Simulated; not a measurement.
## What moves the gap on the k mesh of RbCl?

```
CELL_PARAMETERS angstrom
0.00000 3.27400 3.27400
3.27400 0.00000 3.27400
3.27400 3.27400 0.00000
ATOMIC_POSITIONS crystal
Rb 0.00000 0.00000 0.00000
Cl 0.50000 0.50000 0.50000
```

Atoms are numbered in the order listed.

The cell is COD entry 8103714, as deposited and not checked against the literature; nothing was relaxed. It differs from other determinations.

All numbers below come from an electronic-structure code, DFT, PBE, all-electron LAPW, scalar-relativistic.

Sampling and basis: a Γ-centred 6×6×6 k mesh, Fermi–Dirac smearing of 0.03 eV, basis error target 0.5 meV/atom, no spin polarisation.

Semilocal functionals give too small gaps.

In this reference run the gap on the k mesh is 5.05 eV. Each change below is made alone, on the same k mesh, with fractional coordinates held unless an atom is moved; x, y and z are the Cartesian axes.

(1) One change shifts the gap on the k mesh by +0.14 eV. Which?
A. volume scaled by 0.96
B. functional pbesol
C. functional r2scan
D. spin-orbit coupling on
E. volume scaled by 0.98
F. volume scaled by 1.04

Results:

(1) A. The others give: spin-orbit coupling on, -0.04 eV; volume scaled by 0.98, +0.07 eV; volume scaled by 1.04, -0.13 eV; functional r2scan, +0.60 eV; functional pbesol, -0.16 eV.

Run times: 7 timed runs behind this (inputs of 2 atoms) took 2.6 to 31 s of wall time each (median 4.5 s), on one thread (processor not recorded). The program was a development build.
